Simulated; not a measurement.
# CdI2 (P-3m1): a series of runs

The runs below take CdI2 through single point, equation of state, with PBE, LDA.

All numbers are computed with an electronic-structure code; they aren't measurements. Logs are shortened: lines on timing, memory, paths and dates and some standing lists are left out, and cuts for length are marked.

## 1. The crystal as given

Symmetry: P-3m1, No. 164, trigonal system. The conventional cell has a = 4.244 Å, b = 4.244 Å, c = 6.859 Å, α = 90.00°, β = 90.00°, γ = 120.00°. I (site symmetry 3m) is surrounded by 3 Cd at 2.99 Å. Around Cd (site symmetry -3m) lie 6 I at 2.99 Å.

## 2. Single point, PBE, 33.52 Å³/atom (volume scaled by 0.94)

input.yaml

```yaml
crystal:
  lattice:
    - [4.1573634454, 0.0, 0.0]
    - [-2.0786817227, 3.6003823565, 0.0]
    - [0.0, 0.0, 6.7189811197]
  atoms:
    - { symbol: I, position: [0.6666666667, 0.3333333333, 0.7508] }
    - { symbol: I, position: [0.3333333333, 0.6666666667, 0.2492] }
    - { symbol: Cd, position: [0.0, 0.0, 0.0] }
kpoints:
  mp_grid: { grid: [7, 7, 4] }
scf:
  occupations: { method: fermi_dirac, width: 0.05 }
hamiltonian:
  xc: pbe
  pseudopotentials: { kind: all_electron, lapw: { basis_error: 0.001 } }
output:
  forces: true
  stress: true
  eigenvalues: true
```

Potentials or basis: all-electron LAPW, scalar-relativistic.

Command:

```
> dft run input.yaml --threads 2 --pin off --max-ram 6144MiB --backend cpu --events-out ev --progress --plain --runs-dir out
```

The log of the run:

```text
Warning: RAYON_NUM_THREADS=2 ignored (pool sized by the plan → 2); use --threads N
LAPW: plane waves up to 7.678 Å⁻¹, error target 1.0e-3 eV per atom; small_component_spin mean_spin; Cd in spheres of 1.487 Å, 20 of its electrons in bands, Dirac shells []; I in spheres of 1.440 Å, 25 of its electrons in bands, Dirac shells [] (how accurate: hamiltonian.pseudopotentials.lapw.basis_error, Limitations)
Engine: dft, aarch64-unknown-linux-gnu
Pseudopotentials: kind: all_electron
Pseudopotential: I, LAPW, valence charge 25, lapw/all_electron/scalar/gaussian/I, Koelling and Harmon's equation, gaussian nucleus
Pseudopotential: Cd, LAPW, valence charge 20, lapw/all_electron/scalar/gaussian/Cd, Koelling and Harmon's equation, gaussian nucleus
Functional definition: PBE
  parameter kappa = 0.804
  parameter beta = 0.06672455060314922
  exchange = pbe_x(kappa = kappa, mu = beta*pi^2/3)
  correlation = pbe_c(beta = beta)
Crystal: 3 atoms, lattice volume = 100.570 Å³
Basis set: ecut = 224.6014187052603 eV, 773 PW (Γ), exchange–correlation at level 2
Bands: 42, of which v1, the nominal top of the filled ones, is band 35 counted from 1 (34 counted from 0)
Symmetry: 12 space group operations
Space group: P-3m1 (ITA 164), of the structure as read, at distance tolerance 4.7e-5 Å
k-points: 28 of 196
Non-local potential: I, projectors of the file, none
Non-local potential: Cd, projectors of the file, none
Initial density: superposition of atomic densities (chi_scale 0.1, normalization cell, long waves kept (reshape's long-wave potential 0.23 eV rms))
Initial wavefunctions: plane waves of lowest kinetic energy (no species holds an atomic orbital)
Functional: x = pbe(κ = 0.804, μ = 0.2195149727645171), c = pbe(β = 0.06672455060314922)
iter 1 solved again at ethr=1.10e-3 eV; its pass at ethr=1.00e-1 eV (dr2=7.68e-1 eV) is discarded
SCF iter   1: F=—  HF=-539521.106898 eV  |F-HF|=—  |Δ(HF+E_count)|=         —  Δρ=1.69e-2  dr2=7.68e-1  ethr=1.10e-3  ⟨swp⟩=2.0  Hψ=7531  notcnv=0
preconditioner: auto → Resta (q_TF=auto, 2.568 Å⁻¹)  ε∞=3.5  [insulator: Δε(μ)=2.850 eV  Ē_g=11.903 eV  σ=0.050 eV  W_gap=1.00  n_scr=34 (ndim 8)  ℏωp=18.9 eV  f_vac=0.160  D(μ)=0.00/eV (n_scr^D=0)  ε∞_Penn≈3.5]
SCF iter   2: F=—  HF=-539520.831177 eV  |F-HF|=—  |Δ(HF+E_count)|=   2.76e-1  Δρ=7.91e-3  dr2=1.16e-1  ethr=1.10e-3  ⟨swp⟩=3.0  Hψ=3683  notcnv=0
SCF iter   3: F=—  HF=-539520.809619 eV  |F-HF|=—  |Δ(HF+E_count)|=   2.16e-2  Δρ=4.35e-3  dr2=3.60e-2  ethr=1.66e-4  ⟨swp⟩=2.0  Hψ=3423  notcnv=0
iter 4 solved again at ethr=4.58e-6 eV; its pass at ethr=5.15e-5 eV (dr2=3.20e-3 eV) is discarded
SCF iter   4: F=—  HF=-539520.804169 eV  |F-HF|=—  |Δ(HF+E_count)|=   5.45e-3  Δρ=1.39e-3  dr2=3.20e-3  ethr=4.58e-6  ⟨swp⟩=2.0  Hψ=5973  notcnv=0
SCF iter   5: F=—  HF=-539520.804976 eV  |F-HF|=—  |Δ(HF+E_count)|=   8.07e-4  Δρ=2.56e-4  dr2=1.03e-4  ethr=4.58e-6  ⟨swp⟩=2.0  Hψ=3419  notcnv=0
SCF iter   6: F=—  HF=-539520.805024 eV  |F-HF|=—  |Δ(HF+E_count)|=   4.81e-5  Δρ=1.11e-4  dr2=2.44e-5  ethr=1.47e-7  ⟨swp⟩=3.0  Hψ=3504  notcnv=0
SCF iter   7: F=—  HF=-539520.805030 eV  |F-HF|=—  |Δ(HF+E_count)|=   5.38e-6  Δρ=3.46e-5  dr2=1.56e-6  ethr=3.49e-8  ⟨swp⟩=3.0  Hψ=3462  notcnv=0
SCF iter   8: F=—  HF=-539520.805032 eV  |F-HF|=—  |Δ(HF+E_count)|=   2.86e-6  Δρ=7.16e-6  dr2=1.09e-7  ethr=2.23e-9  ⟨swp⟩=3.0  Hψ=3577  notcnv=0
SCF iter   9: F=-539520.805033 eV  HF=-539520.805033 eV  |F-HF|=3.48e-8  |Δ(HF+E_count)|=   2.95e-7  Δρ=2.35e-6  dr2=1.39e-8  ethr=1.56e-10  ⟨swp⟩=3.0  Hψ=3606  notcnv=0
SCF 1 converged in 9 iterations: F = -539520.805033 eV  dr2 = 1.39e-8
SCF converged after 9 iterations
Free energy (F): -539520.805033 eV
Harris-Foulkes:  -539520.805033 eV  (|F-HF|=3.48e-8)
Internal energy: -539520.805033 eV  (E = F + TS)
E sigma→0 (E₀):  -539520.805033 eV
Fermi energy:    9.918983 eV
--- Per-component energies (eV) ---
  E_band       = -3144.940215
  E_kinetic    = 569372.854265
  E_xc         = -14092.238620
  E_electrostatic = -1094801.420678  (all electrons and nuclei)
  E_smearing   = -0.000000  (= −TS)
  E_closure    = 0.000000  (closes the sum)
  E_atoms      = -539515.453651  (free atoms, spherical and without spin; not in F)
  Σ components = -539520.805033   (vs F -539520.805033, Δ=0.00e0)
  Basis errors (estimates in eV, not in F): energy 4.7e-4 per atom: plane waves 4.2e-4 (2.3e-4 summed), levels above the bands 6.6e-66, relativity 8.1e-8, radial functions 4.9e-5, core shells 6.8e-8; eigenvalues (radial functions only) 1.2e-6; not estimated: angular momenta, meshes, grids; target (lapw.basis_error) 1.0e-3; muffin-tin radii Cd 1.487 Å, I 1.440 Å
--- Forces (eV/Å), atoms counted from 1 ---
  atom   1  I      0.00000000    -0.00000000    -0.50752634
  atom   2  I      0.00000000     0.00000000     0.50752634
  atom   3  Cd     0.00000000     0.00000000     0.00000000
  max |Σ_I F_I| component: 2.31e-18 eV/Å
--- Stress (GPa, compression-positive) ---
        4.584433       0.000000      -0.000000
        0.000000       4.584433       0.000000
       -0.000000       0.000000       4.516757
  P = ⅓ Tr σ = 4.5619 GPa (45.619 kbar)
--- Band table (eV; the first three rows and the last of 28) ---
  k-point 0: bands = ["-165.4637", "-165.4637", "-112.4618", "-112.4618", "-112.4618", "-112.4618", "-112.4465", "-112.4465", "-92.9024", "-53.9774", "-53.9774", "-53.9707", "-35.2648", "-35.2648", "-35.2647", "-35.2647", "-35.2525", "-35.2525", "-35.2517", "-35.2517", "-35.2467", "-35.2464", "-3.7912", "-2.9469", "0.9113", "0.9113", "1.0444", "1.1553", "1.1553", "4.6188", "8.2942", "8.2942", "8.4921", "8.4944", "8.4944", "11.3751", "13.0693", "15.0232", "15.0232", "17.1047", "17.9295", "17.9295"]
  k-point 1: bands = ["-165.4637", "-165.4637", "-112.4618", "-112.4618", "-112.4618", "-112.4618", "-112.4465", "-112.4465", "-92.9024", "-53.9774", "-53.9774", "-53.9707", "-35.2648", "-35.2648", "-35.2647", "-35.2647", "-35.2524", "-35.2524", "-35.2518", "-35.2518", "-35.2467", "-35.2465", "-3.7124", "-3.0602", "0.9115", "0.9115", "1.0535", "1.1552", "1.1552", "4.9600", "7.7096", "8.2105", "8.2105", "8.5927", "8.5927", "12.0200", "13.1300", "14.9035", "14.9035", "16.9335", "17.3624", "17.5023"]
  k-point 2: bands = ["-165.4637", "-165.4637", "-112.4618", "-112.4618", "-112.4618", "-112.4618", "-112.4465", "-112.4465", "-92.9024", "-53.9774", "-53.9774", "-53.9707", "-35.2648", "-35.2648", "-35.2648", "-35.2648", "-35.2522", "-35.2522", "-35.2520", "-35.2520", "-35.2466", "-35.2465", "-3.5938", "-3.2122", "0.9118", "0.9118", "1.0619", "1.1551", "1.1551", "5.5141", "6.8455", "8.1572", "8.1572", "8.6608", "8.6608", "12.5770", "13.1725", "14.7945", "14.7945", "16.5082", "17.1789", "17.2396"]
  k-point 27: bands = ["-165.4637", "-165.4637", "-112.4618", "-112.4618", "-112.4618", "-112.4618", "-112.4465", "-112.4465", "-92.9024", "-53.9777", "-53.9776", "-53.9707", "-35.2644", "-35.2644", "-35.2641", "-35.2641", "-35.2524", "-35.2523", "-35.2523", "-35.2521", "-35.2461", "-35.2461", "-2.9503", "-2.9321", "1.0728", "1.1009", "1.1681", "1.2130", "1.2513", "4.6329", "5.6083", "5.8839", "6.3656", "8.2676", "8.3679", "12.2526", "14.1090", "14.4048", "15.8720", "16.3589", "17.3663", "17.3769"]
```

Run time: 11 s. Hardware: 2 threads of Arm Neoverse V2, shared host; peak memory 0.42 GiB.

What came out:

```yaml
Free_energy: -539520.8050 eV
Pressure: 4.6 GPa
Largest_force: 0.508 eV/Å
Band_gap_on_the_k_mesh: 2.47 eV, indirect (least direct gap 2.79 eV)
```

Caveat: spin-orbit coupling is left out, which moves the levels of the heavy elements; an odd mesh through Γ misses points on the zone boundary, where band edges often lie; this functional lacks dispersion, which binds the layers, so the pressure and a relaxed spacing across them are unreliable.

## 3. Single point, PBE, 34.24 Å³/atom (volume scaled by 0.96)

Changes to input.yaml since step 2:

```diff
@@ -2,5 +2,5 @@
   lattice:
-    - [4.1573634454, 0.0, 0.0]
-    - [-2.0786817227, 3.6003823565, 0.0]
-    - [0.0, 0.0, 6.7189811197]
+    - [4.1866416174, 0.0, 0.0]
+    - [-2.0933208087, 3.6257379972, 0.0]
+    - [0.0, 0.0, 6.7662994471]
   atoms:
```

Potentials or basis: all-electron LAPW, scalar-relativistic.

Command:

```
> dft run input.yaml --threads 2 --pin off --max-ram 6144MiB --backend cpu --events-out ev --progress --plain --runs-dir out
```

It took 12 s on 2 threads of Arm Neoverse V2, shared host; peak memory 0.42 GiB.

It converged, with:

```
Free energy            : -539520.8591 eV
Pressure               : 3.6 GPa
Largest force          : 0.368 eV/Å
Band gap on the k mesh : 2.45 eV, indirect (least direct gap 2.76 eV)
```

Caveat: spin-orbit coupling is left out, which moves the levels of the heavy elements; an odd mesh through Γ misses points on the zone boundary, where band edges often lie; this functional lacks dispersion, which binds the layers, so the pressure and a relaxed spacing across them are unreliable.

## 4. Single point, PBE, 34.95 Å³/atom (volume scaled by 0.98)

Changes to input.yaml since step 3:

```diff
@@ -2,5 +2,5 @@
   lattice:
-    - [4.1866416174, 0.0, 0.0]
-    - [-2.0933208087, 3.6257379972, 0.0]
-    - [0.0, 0.0, 6.7662994471]
+    - [4.2155159203, 0.0, 0.0]
+    - [-2.1077579601, 3.6507438771, 0.0]
+    - [0.0, 0.0, 6.8129650559]
   atoms:
```

Command:

```
> dft run input.yaml --threads 2 --pin off --max-ram 6144MiB --backend cpu --events-out ev --progress --plain --runs-dir out
```

Run time: 11 s. Hardware: 2 threads of Arm Neoverse V2, shared host; peak memory 0.41 GiB.

The run converged. Its results:

- Free energy: -539520.9005 eV
- Pressure: 2.7 GPa
- Largest force: 0.240 eV/Å
- Band gap on the k mesh: 2.44 eV, indirect (least direct gap 2.71 eV)

Caveat: spin-orbit coupling is left out, which moves the levels of the heavy elements; an odd mesh through Γ misses points on the zone boundary, where band edges often lie; this functional lacks dispersion, which binds the layers, so the pressure and a relaxed spacing across them are unreliable.

## 5. Single point, PBE, 35.66 Å³/atom

Changes to input.yaml since step 4:

```diff
@@ -2,5 +2,5 @@
   lattice:
-    - [4.2155159203, 0.0, 0.0]
-    - [-2.1077579601, 3.6507438771, 0.0]
-    - [0.0, 0.0, 6.8129650559]
+    - [4.244, 0.0, 0.0]
+    - [-2.122, 3.6754118137, 0.0]
+    - [0.0, 0.0, 6.859]
   atoms:
```

Command:

```
> dft run input.yaml --threads 2 --pin off --max-ram 6144MiB --backend cpu --events-out ev --progress --plain --runs-dir out
```

It took 11 s on 2 threads of Arm Neoverse V2, shared host; peak memory 0.41 GiB.

It converged, with:

* Free energy: -539520.9306 eV
* Pressure: 1.9 GPa
* Largest force: 0.122 eV/Å
* Band gap on the k mesh: 2.42 eV, indirect (least direct gap 2.63 eV)

Caveat: spin-orbit coupling is left out, which moves the levels of the heavy elements; an odd mesh through Γ misses points on the zone boundary, where band edges often lie; this functional lacks dispersion, which binds the layers, so the pressure and a relaxed spacing across them are unreliable.

[end of part 1 of 2]
